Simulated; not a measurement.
**Pa under changes of volume**

One of the cells (25.441 Å³/atom); the others are scaled copies at fixed shape and fractional positions:

```
Pa
1.0
    -1.97550    1.97550    1.62972
     1.97550   -1.97550    1.62972
     1.97550    1.97550   -1.62972
Pa
1
Direct
  0.00000 0.00000 0.00000
```

```yaml
Program: an electronic-structure code
Functional: revPBE
Potentials_or_basis: all-electron LAPW, relativistic spinors
Cutoff: 237 eV (chosen from the basis error)
Basis_error_allowed: 0.001 eV/atom
k_mesh: 8 × 8 × 8
Occupations: fermi-dirac, width 0.1 eV
Spin: spin-orbit coupling, no magnetisation
Hubbard_terms: Pa f U = 7 eV
```

| volume (Å³/atom) | energy over the lowest point (meV/atom) | pressure (GPa) |
| --- | --- | --- |
| 23.944 | ? | ? |
| 24.443 | 268.53 | 28.0 |
| 24.942 | 186.59 | 24.6 |
| 25.441 | 114.94 | 21.4 |
| 25.939 | 52.94 | 18.4 |
| 26.438 | 0.00 | 15.6 |

**Question.** What does the run at 23.944 Å³/atom give?

**Answer.** Energy over the lowest point 361.44 meV/atom; pressure 31.7 GPa.

Worked out: A Birch-Murnaghan fit of order 3 (a polynomial in V^(-2/3)) to the other rows has no minimum within the range. It gives 361.24 meV/atom at 23.944 Å³/atom, against the run's 361.44, and -dE/dV = 31.6 GPa, against 31.7.

Energies are extrapolated to zero smearing.

Caveats: an open f shell can end in a state above the lowest; U is the effective U less J, on atomic orbitals that reach past the spheres; the k mesh is thin for a metal, which can move the energy by tens of meV per atom; U without spin polarisation on a metal has little footing; the U is typed as a test and isn't derived for this compound.

Cost: 6 timed runs behind this (revPBE+U single point with spin-orbit coupling) took 32 to 42 s of wall time each (median 39 s), on 2 threads of AMD EPYC 9R14 (Zen 4). Launch command: `dft run input.yaml --threads 2 --pin off --max-ram 5120MiB --backend cpu --events-out ev --progress --plain --runs-dir out`. The hosts were shared, so the times are rough. The program was a development build.
